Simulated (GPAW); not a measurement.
# Sn2Ir in GPAW: convergence with plane-wave cutoff (eV)

Input of the first run (plane-wave cutoff (eV) 200); the others differ in this setting and in those tied to it:

The input run.py:

```python
from ase import Atoms
from ase.dft.bandgap import bandgap
from ase.io import write
from ase.units import GPa
from gpaw import GPAW, PW, setup_paths

setup_paths.insert(0, '.')

atoms = Atoms(['Ir', 'Sn', 'Sn'],
              cell=[[0.0, 3.169, 3.169],
                    [3.169, 0.0, 3.169],
                    [3.169, 3.169, 0.0]],
              scaled_positions=[[0.0, 0.0, 0.0],
                                [0.75, 0.75, 0.75],
                                [0.25, 0.25, 0.25]],
              pbc=True)

calc = GPAW(mode=PW(200),
            xc='PBEsol',
            kpts={'size': (6, 6, 6), 'gamma': True},
            occupations={'name': 'fermi-dirac', 'width': 0.05},
            nbands=36,
            convergence={'density': 1e-05, 'energy': 1e-05},
            maxiter=100,
            txt='gpaw.txt')
atoms.calc = calc
energy = atoms.get_potential_energy()
forces = atoms.get_forces()
stress = atoms.get_stress()
calc.write('gs.gpw')
write('result.traj', atoms)
print(f'Energy: {energy:.6f} eV')
print('Forces (eV/A):')
print(forces.round(4))
print('Stress (GPa):', (stress / GPa).round(3))
print('Fermi level:', round(calc.get_fermi_level(), 4), 'eV')
print(f'Gap: {bandgap(calc)[0]:.4f} eV, direct: {bandgap(calc, direct=True)[0]:.4f} eV')
```

Potentials or basis: PAW data sets generated in the run's folder for this functional, pw.

The run is started by

```sh
$ gpaw-setup -f PBEsol Ir Sn
$ OMP_NUM_THREADS=1 python run.py
```

Hardware: 1 thread of Arm Neoverse V1, on a shared host.

**Question.** The values tried are 200, 250, 300, 350, 400, 500, 600, 800, 1000, loosest first. From which on does the energy stay within 1 meV/atom of the tightest run that finished?

**Answer.** From 600 on.

| plane-wave cutoff (eV) | energy less the tightest run, at zero smearing (meV/atom) | pressure (GPa) | SCF cycles | CPU time (s) | peak memory (GiB) |
| --- | --- | --- | --- | --- | --- |
| 200 | 875.47 | -11.42 | 10 | 13 | 0.13 |
| 250 | 678.08 | -3.70 | 10 | 17 | 0.14 |
| 300 | 461.57 | -7.38 | 10 | 18 | 0.14 |
| 350 | 240.74 | -6.60 | 10 | 18 | 0.15 |
| 400 | 100.65 | -3.99 | 10 | 25 | 0.15 |
| 500 | 10.71 | -0.78 | 10 | 28 | 0.17 |
| 600 | 0.86 | -0.17 | 10 | 38 | 0.19 |
| 800 | 0.11 | -0.13 | 10 | 50 | 0.22 |
| 1000 | 0.00 | -0.12 | 10 | 74 | 0.28 |

Against the tightest run, the pressure stays within 0.1 GPa from 600 on. The tightest run that finished is the yardstick and may itself not be fully converged.

The run has no spin-orbit coupling, so splittings on Ir are missing.
